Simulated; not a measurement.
# MnN: response to equal strain of all cell vectors

The task here is to estimate one member of a computed series from the others.

Computed with an electronic-structure code (DFT PBEsol, scalar-relativistic, plane waves, PAW, unless a step's input says otherwise).

2 further runs of the same task are left out: 2 set aside as unsound or not needed.

**Starting point**

Symmetry: F-43m, No. 216, cubic system. Conventional cell: a = 4.202 Å, b = 4.202 Å, c = 4.202 Å, α = 90.00°, β = 90.00°, γ = 90.00°. Mn (site symmetry -43m) is surrounded by 4 N at 1.82 Å. N (site symmetry -43m) is surrounded by 4 Mn at 1.82 Å.

As a file:

```
Mn N
1.0
     2.10117    2.10117    0.00000
    -2.10117    2.10117    0.00000
     0.00000    0.00000    4.20235
Mn N
2 2
Cartesian
  0.0000 0.0000 0.0000
  0.0000 2.1012 2.1012
  1.0506 1.0506 3.1518
  -1.0506 1.0506 1.0506
```

It goes back to an entry of the Materials Project, which need not be the stable form.

The unstrained cell comes from an earlier run at this level (4 atoms, E(σ→0) -8496.2480 eV, gap none (metal)).

Set-up of the first run:

input.yaml reads:

```yaml
crystal:
  lattice:
    - [2.080162954, 2.080162954, 0.0]
    - [-2.080162954, 2.080162954, 0.0]
    - [0.0, 0.0, 4.160325908]
  atoms:
    - { symbol: Mn, position: [0.0, 0.0, 0.0] }
    - { symbol: Mn, position: [0.5, 0.5, 0.5] }
    - { symbol: "N", position: [0.5, 0.0, 0.75] }
    - { symbol: "N", position: [0.0, 0.5, 0.25] }
basis:
  ecutwfc: 420
kpoints:
  mp_grid: { grid: [14, 14, 10] }
hamiltonian:
  xc: pbesol
scf:
  occupations: { method: gaussian, width: 0.1 }
output:
  forces: true
  stress: true
  eigenvalues: true
```

Among the steps run: At -1.0 %; Strain +1.0 %; The cell strained by -2.0 %; Strain +2.0 %; At -3.0 %; The cell strained by +3.0 %.

One of the session's tables, all rows but one given; the rest of the session is left out.

Lengths are those of the vectors of the cell that was run; stresses in GPa:

```
strain (%)  ΔE (meV/atom)  a (Å)  b (Å)  c (Å)
      -3.0           76.5  2.882  2.882  4.076
      -2.0           32.8  2.912  2.912  4.118
      -1.0            7.9  2.942  2.942  4.160
      +0.0            0.0  2.972  2.972  4.202
      +1.0            7.6  3.001  3.001  4.244
      +2.0              ?      ?      ?      ?
      +3.0           63.4  3.061  3.061  4.328
```

**Question.** Estimate the row for strain (%) = +2.0.

Worked estimate for «ΔE (meV/atom)». A straight line through the neighbours (1.0, 7.6) and (3.0, 63.4) gives 7.6 + (63.4 − 7.6) × (2.0 − 1.0) / (3.0 − 1.0) = 35.5; a parabola fitted to 3 rows on both sides gives 28.7.

The run gave: ΔE (meV/atom): 29.2; a (Å): 3.031; b (Å): 3.031; c (Å): 4.286. In «ΔE (meV/atom)» the line misses by +6.3 and the parabola by -0.5.

ΔE is over the unstrained cell. Stress in GPa, positive in compression, on the Cartesian axes of the input. 

Caveats from the session: Spin polarisation is off in the runs that give these values; a magnetic solution could lie lower.

Wall time of the runs: PBEsol single point (7 runs, 4 atoms), 8.4 to 11 s each on one thread (processor not recorded); PBEsol cell relaxation (2 atoms), 13 s on 2 threads of AMD EPYC 9R14 (Zen 4). Launch command of the longest: `dft run input.yaml --threads 2 --pin off --max-ram 5120MiB --backend cpu --events-out ev --progress --plain --runs-dir out`. Each time covers all that its run computed. Some hosts were shared, and the program was a development build.
